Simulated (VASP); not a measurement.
The system is BPO4.

```
CELL_PARAMETERS angstrom
-2.16600 2.16600 3.32000
2.16600 -2.16600 3.32000
2.16600 2.16600 -3.32000
ATOMIC_POSITIONS crystal
P 0.00000 0.00000 0.00000
O 0.00700 0.60900 0.87800
O 0.87100 0.99300 0.60200
O 0.73100 0.12900 0.12200
O 0.39100 0.26900 0.39800
B 0.75000 0.25000 0.50000
```

| Item | Value |
| --- | --- |
| Program | VASP 6.6.1 |
| Task | relaxation of cell and atoms |
| Functional | PBE |
| Potentials or basis | VASP PAW PBE potentials, release 64 (P_h, O_h, B_h) |
| Cutoff | 980 eV |
| k mesh | 9 × 9 × 9 |
| Occupations | fermi-dirac, width 0.05 eV |
| Spin | no spin polarisation |

At the start: pressure 7.8 GPa; volume 10.38 Å³/atom.

**Question.** How do energy, volume and symmetry change on relaxing?

**Answer.** Over 24 steps the energy falls by 20.3 meV/atom and the volume is 10.94 Å³/atom (+5.4 %); space group I-4 (No. 82, to 0.05 Å).

The path:
```csv
step,energy change (eV),largest force (eV/Å),pressure (GPa),volume (Å³)
1,0.0000,1.3721,7.80,62.30
2,0.1397,2.2814,-5.26,66.97
3,-0.1069,0.3362,1.81,64.04
4,-0.1070,0.3148,1.89,64.01
5,-0.1022,0.5129,-3.00,65.28
6,-0.1130,0.1762,-0.20,64.55
7,-0.1168,0.1110,-0.08,64.66
8,-0.1189,0.0650,0.15,64.82
9,-0.1197,0.0670,0.26,64.93
10,-0.1200,0.1124,0.34,65.02
11,-0.1203,0.0941,0.28,65.07
12,-0.1211,0.0458,0.07,65.23
13,-0.1215,0.0763,-0.33,65.56
14,-0.1216,0.0566,-0.23,65.49
15,-0.1218,0.0390,-0.14,65.55
16,-0.1219,0.0270,-0.04,65.60
17,-0.1219,0.0258,0.01,65.62
18,-0.1219,0.0282,0.07,65.66
19,-0.1219,0.0252,0.01,65.63
20,-0.1219,0.0201,0.02,65.64
21,-0.1220,0.0219,0.02,65.65
22,-0.1220,0.0069,-0.03,65.66
23,-0.1220,0.0067,-0.03,65.66
24,-0.1220,0.0045,0.00,65.65
```

Final structure:
```
P O B
1.0
    -2.21214    2.21214    3.35408
     2.21214   -2.21214    3.35408
     2.21214    2.21214   -3.35408
P O B
1 4 1
Direct
  0.00000 0.00000 0.00000
  0.00656 0.61429 0.87473
  0.86816 0.99344 0.60773
  0.73957 0.13184 0.12527
  0.38571 0.26043 0.39227
  0.75000 0.25000 0.50000
```

Time and hardware: the PBE cell relaxation behind this (6 atoms in its input) needed 41 min of wall time on one MPI rank of AMD EPYC 9R45 (Zen 5). The command was `mpirun -np 1 vasp_std > vasp.out`. The host was shared, so the time is rough.
